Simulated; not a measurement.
**LiH₂ClO: do the settings matter for the field gradients?**

Cell: an entry of the Crystallography Open Database (COD) whose atoms were relaxed with PBE, the cell held.

```cif
data_LiH2ClO
_symmetry_space_group_name_H-M 'Cmcm'
_symmetry_Int_Tables_number 63
_cell_length_a 7.5835
_cell_length_b 7.6807
_cell_length_c 7.6235
_cell_angle_alpha 90.000
_cell_angle_beta 90.000
_cell_angle_gamma 90.000
loop_
_atom_site_label
_atom_site_type_symbol
_atom_site_symmetry_multiplicity
_atom_site_Wyckoff_symbol
_atom_site_fract_x
_atom_site_fract_y
_atom_site_fract_z
Li1 Li 4 c 0.5000 0.8209 0.2500
Li3 Li 4 a 0.0000 0.0000 0.5000
H H 16 h 0.6012 0.8165 0.5716
Cl Cl 8 g 0.2396 0.0288 0.2500
O O 8 f 0.5000 0.7662 0.5072
```

One atom of each set is listed; the run and its k-mesh use a cell of 20 atoms with edges of 5.40, 5.40, 7.62 Å.

Reference run. Level of theory: DFT, PBE, plane waves and PAW, scalar-relativistic, 420 eV cutoff, Γ-centred 4×4×3 k-points, Fermi–Dirac smearing 0.02 eV.

(1) The input is changed as follows: `scf.occupations`: {method: fermi_dirac, width: 0.02} → {method: fermi_dirac, width: 1.0}; `scf.max_iter`: not typed → 80. What happens to V_zz (10²¹ V/m²) and η?

## Answers

(1) 

| site | V_zz reference | η reference | V_zz changed | η changed |
| --- | --- | --- | --- | --- |
| Li1 | -0.23 | 0.12 | -0.23 | 0.10 |
| Li3 | -0.20 | 0.12 | -0.20 | 0.10 |
| H | 3.40 | 0.13 | 3.41 | 0.12 |
| Cl | -1.11 | 0.71 | -1.01 | 0.79 |
| O | -13.40 | 0.75 | -13.08 | 0.76 |

The largest change of V_zz is on O, from -13.40 to -13.08. In per cent, |V_zz| changes by 0 on H, -8 on Cl, -2 on O (all sites that start above 0.5). The changed input holds a smearing of electronvolts, so its numbers aren't properties of the crystal.

On the reference run: With these PAW files V_zz is typically within 2 to 3 % of all-electron values, but misses above 10 % occur on Li. The lattice is static: at room temperature water may turn and average the couplings of its hydrogen.

Of two timed runs behind this (inputs of 20 atoms), the shorter took 13 s of wall time and the longer 39 s, on one thread of Intel Xeon Platinum 8488C (Sapphire Rapids). Launch command: `dft run input.yaml --threads 1 --pin off --max-ram 3072MiB --backend cpu --events-out ev --progress --plain --runs-dir out`. The hosts were shared with other jobs. The program was a development build.
